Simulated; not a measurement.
# LaRu3Si2

Method: r²SCAN, scalar-relativistic; no spin polarisation; PAW, 500 eV, 6×6×4 k-mesh, Gaussian smearing of 0.05 eV; PAW files: the program's generated set soft_2.

```
CELL_PARAMETERS angstrom
5.94519 0.00000 0.00000
-2.97260 5.14869 0.00000
0.00000 0.00000 6.53946
ATOMIC_POSITIONS crystal
La 0.00000 0.00000 0.00000
La 0.00000 0.00000 0.50000
Si 0.33333 0.66667 0.00000
Si 0.66667 0.33333 0.50000
Si 0.66667 0.33333 0.00000
Si 0.33333 0.66667 0.50000
Ru 0.50000 0.00000 0.25000
Ru 0.50000 0.50000 0.75000
Ru 0.00000 0.50000 0.25000
Ru 0.50000 0.00000 0.75000
Ru 0.50000 0.50000 0.25000
Ru 0.00000 0.50000 0.75000
```

The chain of runs began from a cell as deposited in COD, expanded in volume. The relaxation changed the space group from P63/m to P6/mmm (read at 0.02 Å), so the results may not describe the measured structure.

Cell and atoms are those of this level's equilibrium.

The cell has space group P6/mmm (read at 0.01 Å). In it the stress is -0.03, -0.03, 0.06, 0.00, 0.00, 0.00 GPa, so the shape isn't fully relaxed, and the largest force component 0.000 eV/Å. Each change below starts from this cell, without further relaxation. Stress is in GPa, positive in compression, in the order xx, yy, zz, yz, xz, xy; energies are counted from the cell above and are free energies with the smearing's entropy, which match forces and stress in a metal.

Task: One atom was moved along a Cartesian axis, and these forces appeared. Which atom, and about how far?
```tsv
atom	Fx (eV/Å)	Fy	Fz
La1	0.000	0.000	0.036
La2	0.000	0.000	-0.032
Si3	0.000	0.000	-2.164
Si4	0.000	0.000	0.153
Si5	0.000	0.000	0.122
Si6	0.000	0.000	-0.012
Ru7	0.000	0.493	0.371
Ru8	-0.276	0.159	0.262
Ru9	-0.427	-0.247	0.371
Ru10	0.000	-0.319	0.262
Ru11	0.427	-0.247	0.371
Ru12	0.276	0.159	0.262
```

Result: Atom 3 (Si) is moved by 0.12 Å along z; the energy changes by 128.0 meV per cell.

Task: What stress follows from an engineering strain of 1 % in yz, atoms carried along?

Result: -0.02, -0.01, 0.09, -1.17, 0.00, 0.00 GPa; the energy changes by 7.4 meV per cell.
The change of the stress over the strain gives a clamped-atom stiffness of about 117 GPa for this component.
In a harmonic crystal the energy would rise by V(½Cε² − σ₀ε), with σ₀ the stress of the unstrained cell, = 7.3 meV, which matches.

Task: All atoms and the cell are disturbed at random:
```xyz
12
Lattice="6.0357 0.0497 -0.0492 -2.9748 5.0801 0.0601 -0.0541 0.0451 6.4611" Properties=species:S:1:pos:R:3 pbc="T T T"
La   -0.1326    0.0000    0.0310
La    0.0436    0.1188    3.1183
Si    0.0497    3.2885    0.1365
Si    3.0111    1.6620    3.2598
Si    3.0325    1.7273    0.0060
Si   -0.0730    3.4317    3.1156
Ru    0.1353    5.1563    1.6111
Ru    1.4935    2.6399    4.9136
Ru   -1.5389    2.5409    1.6938
Ru    2.9902    0.0438    4.8235
Ru    1.4951    2.5747    1.5712
Ru    4.5547    2.6680    4.8492
```
Give the energy change, the stress and the forces.

Result: 855.8 meV per cell; stress -0.14, 4.37, 5.29, -2.41, 2.89, -1.62 GPa.
| atom | Fx (eV/Å) | Fy | Fz |
| --- | --- | --- | --- |
| La1 | 0.291 | -0.212 | -0.668 |
| La2 | -0.045 | -0.312 | 0.889 |
| Si3 | -1.392 | 1.318 | -2.021 |
| Si4 | -0.264 | 1.291 | -0.101 |
| Si5 | 0.054 | 0.341 | -1.080 |
| Si6 | 1.109 | 0.183 | 2.380 |
| Ru7 | -0.719 | -0.720 | 0.243 |
| Ru8 | 0.036 | -0.110 | -1.169 |
| Ru9 | -0.469 | 0.146 | -0.694 |
| Ru10 | 0.177 | -0.658 | 0.557 |
| Ru11 | 1.888 | -0.896 | 1.933 |
| Ru12 | -0.666 | -0.370 | -0.268 |

Scalar-relativistic only: spin–orbit splittings of the heavy atoms' levels are missing.

Time and hardware: 4 timed runs behind this (r2SCAN single point; inputs of 12 atoms) took 17 to 46 s of wall time each, on 4 threads of Intel Xeon 6975P-C (Granite Rapids). Launch command: `dft run input.yaml --threads 4 --pin off --max-ram 8192MiB --backend cpu --events-out ev --progress --plain --runs-dir out`. The hosts were shared, and the program was a development build.
